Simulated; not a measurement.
# CuCl: starts and ends of a spin-polarised SCF

Wanted: the lowest electronic state of CuCl in this cell. One SCF may end in a higher state, so several starts are tried. We look at CuCl: the deposited crystal structure (space group P6_3mc), with 4 atoms per cell. Source: COD entry 9008865, which need not be the ambient phase.

Program: an electronic-structure code. Level of theory: DFT PBE, PAW, plane waves, scalar-relativistic. These are calculated values, not measurements.

**1. The starting structure**

It takes space group P6_3mc (No. 186, hexagonal). The conventional cell has a = 3.910 Å, b = 3.910 Å, c = 6.420 Å, α = 90.00°, β = 90.00°, γ = 120.00°. Around Cu (site symmetry 3m) lie 4 Cl at 2.38 to 2.47 Å. Cl (site symmetry 3m) is surrounded by 4 Cu at 2.38 to 2.47 Å.

As a file:

```cif
data_structure
_symmetry_space_group_name_H-M 'P6_3mc'
_symmetry_Int_Tables_number 186
_cell_length_a 3.9100
_cell_length_b 3.9100
_cell_length_c 6.4200
_cell_angle_alpha 90.000
_cell_angle_beta 90.000
_cell_angle_gamma 120.000
_cell_volume 85.00
loop_
_atom_site_label
_atom_site_type_symbol
_atom_site_symmetry_multiplicity
_atom_site_Wyckoff_symbol
_atom_site_fract_x
_atom_site_fract_y
_atom_site_fract_z
_atom_site_occupancy
Cu1 Cu 2 b 0.33333 0.66667 0.00000 1
Cl1 Cl 2 b 0.33333 0.66667 0.38500 1
```

Labels such as Cl4 number the atoms in the order of the input file.

Planned first: parallel moments, plain SCF; opposed moments +-, plain SCF; no spin polarisation; spin on, no moments given (the program may seed its own), plain SCF. What is tried next depends on their ends.

“Plain SCF” means no search for lower states. Ends within 0.2 meV/atom and 0.1 μB count as one state.

Moments by site are taken inside atomic spheres; the rest lies between them.

**2. Parallel moments, plain SCF**

Contents of input.yaml:

```yaml
crystal:
  lattice:
    - [3.91000029, 0.0, 0.0]
    - [-1.95500015, 3.38615958, 0.0]
    - [0.0, 0.0, 6.42]
  atoms:
    - { symbol: Cu, position: [0.33333333, 0.66666667, 0.0], spin: 1.0 }
    - { symbol: Cu, position: [0.66666667, 0.33333333, 0.5], spin: 1.0 }
    - { symbol: Cl, position: [0.33333333, 0.66666667, 0.385] }
    - { symbol: Cl, position: [0.66666667, 0.33333333, 0.885] }
magnetization:
  spin_polarized: true
hamiltonian:
  xc: pbe
  pseudopotentials: { kind: paw }
basis:
  ecutwfc: 420
kpoints:
  mp_grid: { grid: [6, 6, 3] }
scf:
  occupations: { method: fermi_dirac, width: 0.1 }
  lower_state_search: "off"
output:
  forces: true
  stress: true
```

Standard output (excerpt; [...] marks lines left out):

```text
[...]
Pseudopotentials: kind: paw
Pseudopotential: Cu, paw, valence charge 19, recommended cutoff 420 eV (normal), Cu.paw
Pseudopotential: Cl, paw, valence charge 7, recommended cutoff 420 eV (normal), Cl.paw
Functional definition: PBE
[...]
Crystal: 4 atoms, lattice volume = 85.000 Å³
Basis set: ecut = 420 eV, 1689 PW (Γ), exchange–correlation on 54×54×90 points (8 copies of the dense FFT grid, shifted against one another)
Bands: 33, of which v1, the nominal top of the filled ones, is band 26 counted from 1 (25 counted from 0)
Symmetry: 12 space group operations
Space group: P63mc (ITA 186), of the structure as read, at distance tolerance 4.4e-5 Å
Magnetic group: BNS 186.203 (UNI 1433), of the structure as read, at distance tolerance 4.4e-5 Å
k-points: 14 of 108 (time reversal used)
[...]
Starting moments: Σ|m| = 2 μB on 2 of 4 sites
[...]
SCF iter   1: F=—  HF=-15412.196404 eV  |F-HF|=—  |Δ(HF+E_count)|=         —  Δρ=1.17e-1 (↑3.34e-2 ↓1.17e-1)  dr2=6.61e0  dr2_m=4.01e0  M=0.000 μB ∫|m|=0.197 μB  β_m=0.30  ethr=3.10e-3  ⟨swp⟩=6.6  Hψ=3612  notcnv=0
[...]
spin=Collinear: Resta preconditioning applied to the charge; magnetization (m = ρ↑ − ρ↓) channel mixes plain (no charge-response kernel on spin).
[...]
spin-set hold released at iteration 7 (site moments contracting): the magnetisation degrees of freedom join the quasi-Newton model from the next iteration; the mixer history was flushed
[...]
SCF iter  16: F=-15410.807358 eV  HF=-15410.807358 eV  |F-HF|=1.00e-10  |Δ(HF+E_count)|=   2.50e-9  Δρ=2.08e-7 (↑2.08e-7 ↓1.25e-7)  dr2=5.23e-11  dr2_m=1.42e-11  M=0.000 μB ∫|m|=0.000 μB  ethr=2.63e-12  ⟨swp⟩=1.0  Hψ=2398  notcnv=0
WARN: the starting moments were not kept: the SCF closed with an absolute magnetisation of 5.3e-6 μB, where they sum to 2 μB in size (2 sites). That is at most 0.1 of that sum. Measured as dr2_m measures the in/out step, that magnetisation stands 3.5e-12 eV from none, at or under the [...]
SCF converged after 16 iterations
Magnetization: 0.0000 μB (26.0000 up, 26.0000 down)
Absolute magnetization: 0.0000 μB (∫|ρ↑−ρ↓|, with the PAW one-centre terms)
Spin contamination: 0.0000 ħ² per cell (⟨S²⟩ above its minimum at these occupations)
Per-site moments (μB) at R_I (Å): [(-2.3718179238431362e-7, 0.9797305709441525), (-2.37181792402295e-7, 0.9797305709441525), (-7.296939903776512e-7, 0.9797305709441525), (-7.296939902773186e-7, 0.9797305709441525)]
Free energy (F): -15410.807358 eV
[...]
E sigma→0 (E₀):  -15410.805253 eV
Entropy (-TS):   -0.004210 eV (-1.053 meV/atom)
Fermi energy:    6.861246 eV
[...]
--- Forces (eV/Å), atoms counted from 1 ---
  atom   1  Cu    -0.00000000     0.00000000     0.04438469
  atom   2  Cu    -0.00000000    -0.00000000     0.04438469
  atom   3  Cl     0.00000000    -0.00000000    -0.04438554
  atom   4  Cl    -0.00000000     0.00000000    -0.04438554
[...]
--- Stress (GPa, compression-positive) ---
       -2.273970       0.000000      -0.000000
        0.000000      -2.273970       0.000000
       -0.000000       0.000000      -2.697475
  P = ⅓ Tr σ = -2.4151 GPa (-24.151 kbar)
```

Run time: 5.1 s. Hardware: 2 threads of an Arm CPU, shared host; peak memory 0.34 GiB.

End: non-magnetic, a gap of 0.44 eV on the k-mesh.

**3. Opposed moments +-, plain SCF**

input.yaml: that of step 2 with these lines changed.

```diff
@@ -7,3 +7,3 @@
     - { symbol: Cu, position: [0.33333333, 0.66666667, 0.0], spin: 1.0 }
-    - { symbol: Cu, position: [0.66666667, 0.33333333, 0.5], spin: 1.0 }
+    - { symbol: Cu, position: [0.66666667, 0.33333333, 0.5], spin: -1.0 }
     - { symbol: Cl, position: [0.33333333, 0.66666667, 0.385] }
```

Standard output (excerpt; [...] marks lines left out):

```text
[... 12 lines as in an earlier run ...]
Symmetry: 6 space group operations
Space group: P3m1 (ITA 156), of the structure as read, at distance tolerance 4.4e-5 Å
Magnetic group: BNS 186.206 (UNI 1436), of the structure as read, at distance tolerance 4.4e-5 Å
k-points: 17 of 108 (time reversal used)
[... 6 lines as in an earlier run ...]
Starting moments: Σ|m| = 2 μB on 2 of 4 sites
Starting magnetic order: altermagnet, g-wave, bulk spin-momentum locking; spin-degenerate planes through Γ normal to [0 0 1], [1 -1 0], [1 2 0], [2 1 0] of the run's lattice
[... 2 lines as in an earlier run ...]
SCF iter   1: F=—  HF=-15412.197925 eV  |F-HF|=—  |Δ(HF+E_count)|=         —  Δρ=8.58e-2 (↑8.58e-2 ↓8.58e-2)  dr2=6.60e0  dr2_m=4.00e0  M=-0.000 μB ∫|m|=0.169 μB  β_m=0.30  ethr=3.10e-3  ⟨swp⟩=6.1  Hψ=4334  notcnv=0  defer=5
[...]
[... 1 line as in an earlier run ...]
[...]
SCF iter  17: F=-15410.807358 eV  HF=-15410.807358 eV  |F-HF|=2.98e-10  |Δ(HF+E_count)|=   2.88e-9  Δρ=5.92e-7 (↑4.10e-7 ↓5.92e-7)  dr2=5.65e-10  dr2_m=9.52e-12  M=0.000 μB ∫|m|=0.000 μB  ethr=2.30e-11  ⟨swp⟩=1.0  Hψ=2876  notcnv=0
WARN: the starting moments were not kept: the SCF closed with an absolute magnetisation of 3.5e-6 μB, where they sum to 2 μB in size (2 sites). That is at most 0.1 of that sum. Measured as dr2_m measures the in/out step, that magnetisation stands 2.6e-12 eV from none, at or under the [...]
SCF converged after 17 iterations
Magnetization: 0.0000 μB (26.0000 up, 26.0000 down)
Absolute magnetization: 0.0000 μB (∫|ρ↑−ρ↓|, with the PAW one-centre terms)
Spin contamination: 0.0000 ħ² per cell (⟨S²⟩ above its minimum at these occupations)
Per-site moments (μB) at R_I (Å): [(-2.8996716556978353e-7, 0.9797305709441525), (2.8251832568502596e-7, 0.9797305709441525), (2.6094119598616356e-7, 0.9797305709441525), (-2.839792597518396e-7, 0.9797305709441525)]
Free energy (F): -15410.807358 eV
[...]
E sigma→0 (E₀):  -15410.805253 eV
Entropy (-TS):   -0.004210 eV (-1.053 meV/atom)
Fermi energy:    6.861242 eV
[... 26 lines left out: energy terms, forces, stress ...]
```

It took 6.3 s on 2 threads of an Arm CPU, shared host; peak memory 0.35 GiB.

This is the state of step 2 again (non-magnetic), after 17 iterations.

**4. No spin polarisation**

input.yaml: that of step 3 with these lines changed.

```diff
@@ -6,8 +6,6 @@
   atoms:
-    - { symbol: Cu, position: [0.33333333, 0.66666667, 0.0], spin: 1.0 }
-    - { symbol: Cu, position: [0.66666667, 0.33333333, 0.5], spin: -1.0 }
+    - { symbol: Cu, position: [0.33333333, 0.66666667, 0.0] }
+    - { symbol: Cu, position: [0.66666667, 0.33333333, 0.5] }
     - { symbol: Cl, position: [0.33333333, 0.66666667, 0.385] }
     - { symbol: Cl, position: [0.66666667, 0.33333333, 0.885] }
-magnetization:
-  spin_polarized: true
 hamiltonian:
```

Standard output (excerpt; [...] marks lines left out):

```text
[... 11 lines as in an earlier run ...]
Bands: 30, of which v1, the nominal top of the filled ones, is band 26 counted from 1 (25 counted from 0)
[... 8 lines as in an earlier run ...]
[...]
[... 2 lines as in an earlier run ...]
SCF iter   1: F=—  HF=-15410.807180 eV  |F-HF|=—  |Δ(HF+E_count)|=         —  Δρ=1.16e-3  dr2=6.87e-4  ethr=1.77e-3  ⟨swp⟩=5.7  Hψ=1735  notcnv=0
[...]
SCF iter   7: F=-15410.807358 eV  HF=-15410.807358 eV  |F-HF|=2.13e-8  |Δ(HF+E_count)|=   2.92e-7  Δρ=6.56e-6  dr2=3.63e-8  ethr=1.92e-10  ⟨swp⟩=4.0  Hψ=1459  notcnv=0
[...]
SCF converged after 7 iterations
Free energy (F): -15410.807358 eV
[...]
E sigma→0 (E₀):  -15410.805253 eV
Entropy (-TS):   -0.004210 eV (-1.052 meV/atom)
Fermi energy:    6.861135 eV
[... 26 lines left out: energy terms, forces, stress ...]
```

It took 1.3 s on 2 threads of an Arm CPU, shared host; peak memory 0.31 GiB.

Nothing new: the 7 iterations lead to the state found in step 2 (non-magnetic).

**5. Spin on, no moments given (the program may seed its own), plain SCF**

input.yaml: that of step 4 with these lines changed.

```diff
@@ -23 +23,3 @@
   stress: true
+magnetization:
+  spin_polarized: true
```

Standard output (excerpt; [...] marks lines left out):

```text
[... 11 lines as in an earlier run ...]
Bands: 32, of which v1, the nominal top of the filled ones, is band 26 counted from 1 (25 counted from 0)
[... 11 lines as in an earlier run ...]
SCF iter   1: F=—  HF=-15412.654576 eV  |F-HF|=—  |Δ(HF+E_count)|=         —  Δρ=4.74e-2 (↑4.74e-2 ↓4.74e-2)  dr2=6.65e0  dr2_m=0.00e0  M=0.000 μB ∫|m|=0.000 μB  β_m=0.30  ethr=3.10e-3  ⟨swp⟩=5.6  Hψ=1685  notcnv=0
[...]
[... 1 line as in an earlier run ...]
[...]
SCF iter  12: F=-15410.807358 eV  HF=-15410.807358 eV  |F-HF|=5.45e-8  |Δ(HF+E_count)|=   2.00e-6  Δρ=2.86e-6 (↑2.86e-6 ↓2.86e-6)  dr2=3.50e-8  dr2_m=0.00e0  M=0.000 μB ∫|m|=0.000 μB  ethr=1.92e-10  ⟨swp⟩=2.9  Hψ=1581  notcnv=0
[...]
SCF converged after 12 iterations
Magnetization: 0.0000 μB (26.0000 up, 26.0000 down)
Absolute magnetization: 0.0000 μB (∫|ρ↑−ρ↓|)
Spin contamination: 0.0000 ħ² per cell (⟨S²⟩ above its minimum at these occupations)
Per-site moments (μB) at R_I (Å): [(0.0, 0.9797305709441525), (0.0, 0.9797305709441525), (0.0, 0.9797305709441525), (0.0, 0.9797305709441525)]
Free energy (F): -15410.807358 eV
[...]
E sigma→0 (E₀):  -15410.805253 eV
Entropy (-TS):   -0.004210 eV (-1.053 meV/atom)
Fermi energy:    6.861142 eV
[... 26 lines left out: energy terms, forces, stress ...]
```

Run time: 2.2 s. Hardware: 2 threads of an Arm CPU, shared host; peak memory 0.33 GiB.

Nothing new: the 12 iterations lead to the state found in step 2 (non-magnetic).

**6. Parallel moments scaled by 0.1, plain SCF**

Contents of input.yaml:

```yaml
crystal:
  lattice:
    - [3.91000029, 0.0, 0.0]
    - [-1.95500015, 3.38615958, 0.0]
    - [0.0, 0.0, 6.42]
  atoms:
    - { symbol: Cu, position: [0.33333333, 0.66666667, 0.0], spin: 0.1 }
    - { symbol: Cu, position: [0.66666667, 0.33333333, 0.5], spin: 0.1 }
    - { symbol: Cl, position: [0.33333333, 0.66666667, 0.385] }
    - { symbol: Cl, position: [0.66666667, 0.33333333, 0.885] }
magnetization:
  spin_polarized: true
hamiltonian:
  xc: pbe
  pseudopotentials: { kind: paw }
basis:
  ecutwfc: 420
kpoints:
  mp_grid: { grid: [6, 6, 3] }
scf:
  occupations: { method: fermi_dirac, width: 0.1 }
  lower_state_search: "off"
output:
  forces: true
  stress: true
```

Standard output (excerpt; [...] marks lines left out):

```text
[... 22 lines as in an earlier run ...]
Starting moments: Σ|m| = 0.2 μB on 2 of 4 sites
[... 2 lines as in an earlier run ...]
SCF iter   1: F=—  HF=-15412.649988 eV  |F-HF|=—  |Δ(HF+E_count)|=         —  Δρ=5.41e-2 (↑4.09e-2 ↓5.41e-2)  dr2=6.65e0  dr2_m=4.01e-2  M=0.000 μB ∫|m|=0.020 μB  β_m=0.30  ethr=3.10e-3  ⟨swp⟩=5.9  Hψ=3392  notcnv=0
[...]
[... 1 line as in an earlier run ...]
[...]
spin-set hold released at iteration 7 (site moments contracting): the magnetisation degrees of freedom join the quasi-Newton model from the next iteration; the mixer history was flushed
[...]
SCF iter  15: F=-15410.807358 eV  HF=-15410.807358 eV  |F-HF|=1.31e-10  |Δ(HF+E_count)|=   1.39e-9  Δρ=1.37e-7 (↑1.22e-7 ↓1.37e-7)  dr2=9.12e-11  dr2_m=8.62e-13  M=0.000 μB ∫|m|=0.000 μB  ethr=1.53e-12  ⟨swp⟩=1.0  Hψ=2344  notcnv=0
WARN: the starting moments were not kept: the SCF closed with an absolute magnetisation of 1.3e-6 μB, where they sum to 0.2 μB in size (2 sites). That is at most 0.1 of that sum. Measured as dr2_m measures the in/out step, that magnetisation stands 2.8e-13 eV from none, at or under the [...]
SCF converged after 15 iterations
Magnetization: 0.0000 μB (26.0000 up, 26.0000 down)
Absolute magnetization: 0.0000 μB (∫|ρ↑−ρ↓|, with the PAW one-centre terms)
Spin contamination: 0.0000 ħ² per cell (⟨S²⟩ above its minimum at these occupations)
Per-site moments (μB) at R_I (Å): [(-6.831091848742657e-8, 0.9797305709441525), (-6.831091867696012e-8, 0.9797305709441525), (-1.7068047625213796e-7, 0.9797305709441525), (-1.7068047638637257e-7, 0.9797305709441525)]
Free energy (F): -15410.807358 eV
[...]
E sigma→0 (E₀):  -15410.805253 eV
Entropy (-TS):   -0.004210 eV (-1.053 meV/atom)
Fermi energy:    6.861250 eV
[... 26 lines left out: energy terms, forces, stress ...]
```

It took 4.6 s on 2 threads of an Arm CPU, shared host; peak memory 0.33 GiB.

The run ends in the same state as step 2 (non-magnetic); it took 15 iterations.

(Continued in part 2 of 2.)
